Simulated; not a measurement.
Input of a run:

File input.yaml:

```yaml
crystal:
  lattice:
    - [1.946, 1.1235236238, 6.5446666667]
    - [-1.946, 1.1235236238, 6.5446666667]
    - [0.0, -2.2470472477, 6.5446666667]
  atoms:
    - { symbol: I, position: [0.75, 0.75, 0.75] }
    - { symbol: I, position: [0.25, 0.25, 0.25] }
    - { symbol: Ni, position: [0.0, 0.0, 0.0], spin: 1.0 }
hamiltonian:
  xc: pbe
  pseudopotentials: { kind: paw }
magnetization:
  spin_polarized: true
kpoints:
  mp_grid: { grid: [8, 8, 8] }
scf:
  occupations: { method: gaussian, width: 0.015 }
output:
  forces: true
  stress: true
  eigenvalues: true
```

Potentials or basis: built-in PAW.

Run with:

```bash
$ dft run input.yaml --threads 2 --pin off --max-ram 5632MiB --backend cpu --events-out ev --progress --plain --runs-dir out
```

Estimate the pressure.

-0.2 GPa.

Predict the absolute moment.

2.05 μB per cell.

What does it give for the band gap on the k mesh?

None (metal or under the smearing width).

Stress tensor (GPa, compression positive):
```
 0.67  0.00  0.00
 0.00  0.67  0.00
 0.00  0.00 -1.87
```

Caveat: semilocal functionals often make such compounds metallic where correlation or magnetic order opens a gap, which also shifts bond lengths. The run has no spin-orbit coupling, so splittings on I are missing.

Timing: the PBE single point behind this (3 atoms in its input) took 31 s of wall time on 2 threads of Intel Xeon at 2.5 GHz (Skylake/Cascade Lake), with a peak memory of 0.59 GiB. The host was shared, and the program was a development build.
